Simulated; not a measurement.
# Structure search for VF2

The calculation used DFT PBE, scalar-relativistic, plane waves, PAW. All cells share a 420 eV cutoff and Γ-centred k meshes spaced at most about 0.3 Å⁻¹ (about 0.25 or finer for metals, 2π included). Spin is collinear in cells that carry moments; the others ran without spin or lost their moments.

Formation energies are uncorrected and refer to the elements' standard structures at the same level (F₂ as a molecule).

All energies are static (0 K, no zero-point motion). Only the structures computed here compete, so a lower one can exist. No dispersion correction is applied, so the spacing and binding between layers, chains or molecules are poorly described (P-3m1, P6/mmm at 16.4 Å³/atom, P4/mmm at 13.8 Å³/atom), and this can change margins and order among such cells. Kohn–Sham gaps at this level usually fall short of measured ones. In such compounds of V a zero gap at this level may well be an artefact, since no Hubbard U is applied. In P6/mmm at 16.4 Å³/atom an odd number of electrons in the primitive cell allows no gap without spin; a larger cell or a magnetic state could open one. The magnetic state reached may not be the lowest.

Invented guesses and database cells were relaxed alike, and ends that match in structure, energy and magnetic state were merged. ΔE counts from the first row. Coordination counts F atoms around V (those within 1.25 times the shortest such distance or 1.15 times the sum of covalent radii; the shortest distance is added where it is long for a bond). The ends were matched against large subsets of the Crystallography Open Database and the Materials Project, so a missing match doesn't prove that a structure is unreported.

```csv
#,reached from,type and space group,atoms,Å³/atom,coordination,ΔE (meV/atom),gap on mesh (eV),moments,in databases
1,a cell as deposited in COD,"rutile, P4_2/mnm (No. 136)",6,12.7,V 6,0,1.30,"opposed, 2.2 μB",COD
2,"Ni2H type (P3m1), changed on relaxing",P-3m1 (No. 164),3,12.5,V 6,238,0.00,none,no match
3,EuF2 type (Fm-3m),"fluorite, Fm-3m (No. 225)",3,11.6,V 8,269,0.00,"parallel, 2.4 μB",no match
4,"4-connected net, bridging atoms on its edges","beta-cristobalite, Fd-3m (No. 227)",6,32.5,V 4,411,0.00,"parallel, 2.2 μB",no match
5,random cell,P6/mmm (No. 191),3,16.4,V 2,546,0.00,none,no match
6,Ga2Cu type (P4/mmm),P4/mmm (No. 123),3,13.8,V 8,572,0.00,"parallel, 1.2 μB",no match
7,random cell,P4/mmm (No. 123),3,15.8,V 2,1142,0.00,"parallel, 1.9 μB",no match
8,random cell,P6/mmm (No. 191),3,10.3,V 12 from 2.5 Å,1226,0.00,"parallel, 1.9 μB",no match
9,TaV2 type (Fd-3m),Fd-3m (No. 227),6,11.1,V 12 from 2.7 Å,1890,0.00,"parallel, 2.7 μB",no match
```

The lowest: Space group P4_2/mnm (No. 136), tetragonal, a = 4.812 Å, c = 3.292 Å. V has 6 F at 2.09–2.10 Å; F has 3 V at 2.09–2.10 Å. Its energy over the elements is −2.447 eV/atom. It is a structure that the Crystallography Open Database (COD) lists.

```cif
data_structure
_symmetry_space_group_name_H-M 'P4_2/mnm'
_symmetry_Int_Tables_number 136
_cell_length_a 4.8120
_cell_length_b 4.8120
_cell_length_c 3.2923
_cell_angle_alpha 90.000
_cell_angle_beta 90.000
_cell_angle_gamma 90.000
_cell_volume 76.24
loop_
_atom_site_label
_atom_site_type_symbol
_atom_site_symmetry_multiplicity
_atom_site_Wyckoff_symbol
_atom_site_fract_x
_atom_site_fract_y
_atom_site_fract_z
_atom_site_occupancy
V1 V 2 a 0.50000 0.50000 0.50000 1
F1 F 4 g 0.30732 0.69268 0.00000 1
```

The second: Space group P-3m1 (No. 164), trigonal, a = 2.678 Å, c = 6.048 Å. V is surrounded by 6 F at 2.06 Å and 6 V at 2.68 Å; F has 3 V at 2.06 Å. Counting F atoms around V, the first and the second both have V 6. Cells relaxed within their symmetry can be saddle points.

```
V F
1.0
     2.67771    0.00000    0.00000
    -1.33885    2.31896    0.00000
     0.00000    0.00000    6.04793
V F
1 2
Direct
  0.00000 0.00000 0.00000
  0.33333 0.66667 0.22486
  0.66667 0.33333 0.77514
```

Some structure types and database cells were kept out of the candidates from the start, so a known form may be missing.
